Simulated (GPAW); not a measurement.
ZrS:

```
Zr S
1.0
     0.00000    2.62500    2.62500
     2.62500    0.00000    2.62500
     2.62500    2.62500    0.00000
Zr S
1 1
Cartesian
  0.0000 0.0000 0.0000
  2.6250 2.6250 2.6250
```

- Program: GPAW 26.7.0
- Task: relaxation of cell and atoms
- Functional: PBE
- Potentials or basis: GPAW PAW data sets (gpaw-data 1.2.1)
- Cutoff: 600 eV
- Basis: pw
- k mesh: 9 × 9 × 9
- Occupations: fermi-dirac, width 0.05 eV
- Spin: no spin polarisation

At the start: pressure -2.3 GPa; volume 18.09 Å³/atom.

Task: How do energy, volume and symmetry change on relaxing?

Result: Over 3 steps the energy falls by 2.2 meV/atom and the volume is 17.76 Å³/atom (-1.8 %); space group Fm-3m (No. 225, to 0.05 Å).

The path:
```csv
step,energy change (eV),largest force (eV/Å),pressure (GPa),volume (Å³)
1,0.0000,0.0000,-2.30,36.18
2,-0.0023,0.0000,-1.60,35.98
3,-0.0043,0.0000,0.04,35.53
```

Final structure:
```
CELL_PARAMETERS angstrom
0.00000 2.60928 2.60928
2.60928 0.00000 2.60928
2.60928 2.60928 0.00000
ATOMIC_POSITIONS crystal
Zr 0.00000 0.00000 0.00000
S 0.50000 0.50000 0.50000
```

Caveat: the real-space grid changes only in steps as the cell moves.

The PBE cell relaxation behind this (2 atoms in its input) took 41 s of wall time on one thread of Arm Neoverse V2. The host was shared, so the time is rough.
